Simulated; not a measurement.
The system is FeP.

```
CELL_PARAMETERS angstrom
5.18700 0.00000 0.00000
0.00000 3.09300 0.00000
0.00000 0.00000 5.79300
ATOMIC_POSITIONS crystal
Fe 0.49500 0.75000 0.30000
Fe 0.50500 0.25000 0.70000
Fe 0.00500 0.25000 0.80000
Fe 0.99500 0.75000 0.20000
P 0.31000 0.75000 0.93000
P 0.69000 0.25000 0.07000
P 0.19000 0.25000 0.43000
P 0.81000 0.75000 0.57000
```

Alike in all runs: program unnamed; functional PBE; potentials or basis built-in PAW; cutoff 420 eV (not typed: the program's choice for these potentials); k mesh 5 × 7 × 4; occupations fermi-dirac, width 0.05 eV.

Q: Only the start or the spin constraint differs. Which run ends lowest in energy?
A. collinear spin, program default start; fixed moment 0
B. collinear spin, ferromagnetic start of up to 1.5 μB; fixed moment 6
C. collinear spin, ferromagnetic start of up to 0.75 μB; fixed moment 3
D. collinear spin, ferromagnetic start of up to 3.75 μB; fixed moment 15
E. collinear spin, ferromagnetic start of up to 3 μB; fixed moment 12
F. collinear spin, ferromagnetic start of up to 2.25 μB; fixed moment 9

A: A.

| start | free energy over the lowest (meV/atom) | net moment (μB) | site or absolute moments (μB) | gap |
| --- | --- | --- | --- | --- |
| collinear spin, ferromagnetic start of up to 4.5 μB; fixed moment 18 | 1964.8 | 18.00 | Fe +3.37; P +0.50 | - |
| collinear spin, ferromagnetic start of up to 2.25 μB; fixed moment 9 | 327.8 | 9.00 | Fe +2.11; P +0.04 | - |
| collinear spin, ferromagnetic start of up to 6 μB; fixed moment 24 | 4376.0 | 24.00 | Fe +3.88; P +0.87 | - |
| collinear spin, ferromagnetic start of up to 3.75 μB; fixed moment 15 | 1228.8 | 15.00 | Fe +3.04; P +0.31 | - |
| collinear spin, ferromagnetic start of up to 0.75 μB; fixed moment 3 | 6.7 | 3.00 | Fe +0.78; P -0.02 | - |
| collinear spin, ferromagnetic start of up to 3 μB; fixed moment 12 | 680.7 | 12.00 | Fe +2.62; P +0.16 | - |
| collinear spin, ferromagnetic start of up to 1.5 μB; fixed moment 6 | 120.5 | 6.00 | Fe +1.50; P -0.02 | - |
| collinear spin, program default start; fixed moment 0 | 0.0 | 0.00 | - | - |

All polarised runs hold their moment fixed, so the table maps the energy against it. A still lower state may exist.

Caveats: the total moment is fixed, so each spin has its own Fermi level; forces of over 1 eV/Å show positions far from the minimum, so gaps and moduli don't describe the material at rest (some runs).

Time and hardware: 8 timed runs behind this (PBE single point; inputs of 8 atoms) needed 4.7 to 11 s of wall time each (median 7.2 s), on 4 threads of Arm Neoverse V2. Launch command: `dft run input.yaml --threads 4 --pin off --max-ram 11264MiB --backend cpu --events-out ev --progress --plain --runs-dir out`. The hosts were shared, and the program was a development build.
